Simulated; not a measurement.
Al2O3:

```
Al O
1.0
     1.50084    0.86651    5.76671
    -1.50084    0.86651    5.76671
     0.00000   -1.73302    5.76671
Al O
2 3
Direct
  0.30674 0.30674 0.30674
  0.80706 0.80706 0.80706
  0.19349 0.19349 0.19349
  0.41788 0.41788 0.41788
  0.97183 0.97183 0.97183
```

Measurements of this composition are mostly on another form, of space group No. 167.

- Program: an electronic-structure code
- Task: relaxation of cell and atoms
- Functional: PBE
- Potentials or basis: built-in PAW
- Cutoff: 420 eV (not typed: the program's choice for these potentials)
- k mesh: 10 × 10 × 10
- Occupations: fermi-dirac, width 0.05 eV
- Spin: no spin polarisation

At the start: volume 9.00 Å³/atom.

Question: How do energy, volume and symmetry change on relaxing?

Answer: It ends after 8 steps and the volume is 9.31 Å³/atom (+3.4 %); space group R3m (No. 160, to 0.05 Å).

Step by step:
| step | energy change (eV) | largest force (eV/Å) | volume (Å³) |
| --- | --- | --- | --- |
| 1 | 0.0000 | 0.0782 | 45.00 |
| 2 | -0.0208 | 0.0248 | 45.67 |
| 3 | -0.0268 | 0.0259 | 46.44 |
| 4 | -0.0267 | 0.0040 | 46.47 |
| 5 | -0.0267 | 0.0018 | 46.46 |
| 6 | -0.0360 | 0.0018 | 46.46 |
| 7 | -0.0357 | 0.0014 | 46.54 |
| 8 | -0.0360 | 0.0014 | 46.54 |

Final structure:
```yaml
crystal:
  lattice:
    - [1.51738, 0.87606, 5.83537]
    - [-1.51738, 0.87606, 5.83537]
    - [0.00000, -1.75212, 5.83537]
  atoms:
    - { symbol: Al, position: [0.30681, 0.30681, 0.30681] }
    - { symbol: Al, position: [0.80705, 0.80705, 0.80705] }
    - { symbol: O, position: [0.19346, 0.19346, 0.19346] }
    - { symbol: O, position: [0.41787, 0.41787, 0.41787] }
    - { symbol: O, position: [0.97180, 0.97180, 0.97180] }
```

Caveat: the plane-wave basis is chosen anew once the cell has moved, so the energies of steps on either side of that aren't comparable; the pressure holds a Pulay correction of +0.8 GPa for the finite cutoff.

The PBE cell relaxation behind this (5 atoms in its input) took 40 s of wall time on 2 threads of Arm Neoverse V1, with a peak memory of 0.4 GiB. Command: `dft run input.yaml --threads 2 --pin off --max-ram 5632MiB --backend cpu --events-out ev --progress --plain --runs-dir out`. The host was shared, so the time is rough. The program was a development build.
